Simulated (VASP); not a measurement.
A run of VASP 6.6.1 is set up as follows.

The input INCAR:

```
SYSTEM = ZrSiS
PREC = Accurate
ENCUT = 520
EDIFF = 1E-6
ISMEAR = 1
SIGMA = 0.1
LREAL = .False.
LASPH = .True.
NELM = 60
ALGO = Fast
ISIF = 2
LWAVE = .False.
LCHARG = .False.
GGA = PS
ICORELEVEL = 1
```

File KPOINTS:

```
Automatic mesh
0
Gamma
  9 9 4
  0 0 0
```

The input POSCAR:

```
ZrSiS
1.0
    3.5440000000      0.0000000000      0.0000000000
    0.0000000000      3.5440000000      0.0000000000
    0.0000000000      0.0000000000      8.0550000000
Zr Si S
2 2 2
Direct
    0.0000000000      0.5000000000      0.2725000000
    0.5000000000      0.0000000000      0.7275000000
    0.0000000000      0.0000000000      0.0000000000
    0.5000000000      0.5000000000      0.0000000000
    0.0000000000      0.5000000000      0.6220000000
    0.5000000000      0.0000000000      0.3780000000
```

Potentials or basis: VASP PAW PBE potentials, release 64 (Zr_sv, Si, S).

The run is started by

```console
$ cat potpaw_PBE.64/Zr_sv/POTCAR potpaw_PBE.64/Si/POTCAR potpaw_PBE.64/S/POTCAR > POTCAR
$ mpirun -np 1 vasp_std > vasp.out
```

Task: What does it give for the band gap on the k mesh?

Result: None (metal or under the smearing width).

Task: Estimate the pressure.

Result: -2.3 GPa.

Forces on the atoms (eV/Å):
```
Zr   0.000  0.000 -0.231
Zr   0.000  0.000  0.231
Si   0.000  0.000  0.000
Si   0.000  0.000  0.000
S    0.000  0.000 -0.108
S    0.000  0.000  0.108
```

Caveat: the PAW data sets were made with another functional, which shifts forces and pressure a little.

Time and hardware: the VASP run behind this (6 atoms in its input) took 90 s (wall time) on one MPI rank of Intel Xeon 6975P-C (Granite Rapids). The host was shared with other jobs.
